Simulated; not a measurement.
SrAl2B2O7 — ¹¹B NMR of the central transition

Cell: a structure deposited in the COD whose atoms were relaxed with PBE, the cell held.

Space group R32:H (No. 155); a = 4.9036, c = 23.9346 Å, γ = 120.00°.

| site | Wyckoff | site symmetry | x | y | z |
| --- | --- | --- | --- | --- | --- |
| Sr | 3a | 32 | 0.0000 | 0.0000 | 0.0000 |
| Al | 6c | 3. | 0.0000 | 0.0000 | 0.5700 |
| B | 6c | 3. | 0.0000 | 0.0000 | 0.7349 |
| O6 | 3b | 32 | 0.0000 | 0.0000 | 0.5000 |
| O7 | 18f | 1 | 0.7194 | 0.0831 | 0.6009 |

One atom of each set is listed; the run and its k-mesh use a cell of 12 atoms with edges of 8.47, 8.47, 8.47 Å.

Level of theory: DFT, PBE, plane waves and PAW, scalar-relativistic, 420 eV cutoff, Γ-centred 5×5×5 k-points, Fermi–Dirac smearing 0.02 eV.

¹¹B has I = 3/2 and Q = 40.59 mb (Pyykkö 2018); at 16.4 T its Larmor frequency is ν₀ = 224.1 MHz. Only the quadrupole interaction is simulated: positions count from each site's isotropic chemical shift, and J coupling is left out, as are shift anisotropy and dipolar coupling, which fast spinning averages.

Simulated pattern of one B site (fast magic-angle spinning, Gaussian broadening 0.03 kHz):

```json
{"offset (kHz)": "-1.833", "height": "0"}
{"offset (kHz)": "-1.779", "height": "1"}
{"offset (kHz)": "-1.725", "height": "4"}
{"offset (kHz)": "-1.671", "height": "4"}
{"offset (kHz)": "-1.617", "height": "4"}
{"offset (kHz)": "-1.563", "height": "4"}
{"offset (kHz)": "-1.509", "height": "4"}
{"offset (kHz)": "-1.455", "height": "4"}
{"offset (kHz)": "-1.401", "height": "5"}
{"offset (kHz)": "-1.347", "height": "5"}
{"offset (kHz)": "-1.293", "height": "5"}
{"offset (kHz)": "-1.239", "height": "5"}
{"offset (kHz)": "-1.185", "height": "5"}
{"offset (kHz)": "-1.131", "height": "19"}
{"offset (kHz)": "-1.077", "height": "75"}
{"offset (kHz)": "-1.023", "height": "44"}
{"offset (kHz)": "-0.969", "height": "36"}
{"offset (kHz)": "-0.916", "height": "32"}
{"offset (kHz)": "-0.862", "height": "30"}
{"offset (kHz)": "-0.808", "height": "29"}
{"offset (kHz)": "-0.754", "height": "28"}
{"offset (kHz)": "-0.700", "height": "28"}
{"offset (kHz)": "-0.646", "height": "28"}
{"offset (kHz)": "-0.592", "height": "29"}
{"offset (kHz)": "-0.538", "height": "31"}
{"offset (kHz)": "-0.484", "height": "33"}
{"offset (kHz)": "-0.430", "height": "37"}
{"offset (kHz)": "-0.376", "height": "43"}
{"offset (kHz)": "-0.322", "height": "57"}
{"offset (kHz)": "-0.268", "height": "100"}
{"offset (kHz)": "-0.214", "height": "8"}
{"offset (kHz)": "-0.160", "height": "0"}
```

(1) Which |C_Q| and η does the pattern imply?

## Answers

(1) The pattern spans 1.51 kHz before broadening and its centre of gravity is at -0.705 kHz, which fixes P_Q; the places of the horns and steps fix η. That gives P_Q = 2.51 MHz, |C_Q| = 2.51 MHz and η = 0.00. The sign of C_Q can't be read from the pattern.

An axis of threefold or higher order runs through B, so V_zz lies along it and η is zero.

The relaxation (6 steps) took 60 s of wall time (60 s of CPU time) and 0.47 GiB at its peak, on 1 thread of Arm Neoverse V1 (aarch64; 8 cores open to the job, memory cap 2.5 GiB, no GPU), a shared host with a load of 0.4 a core.
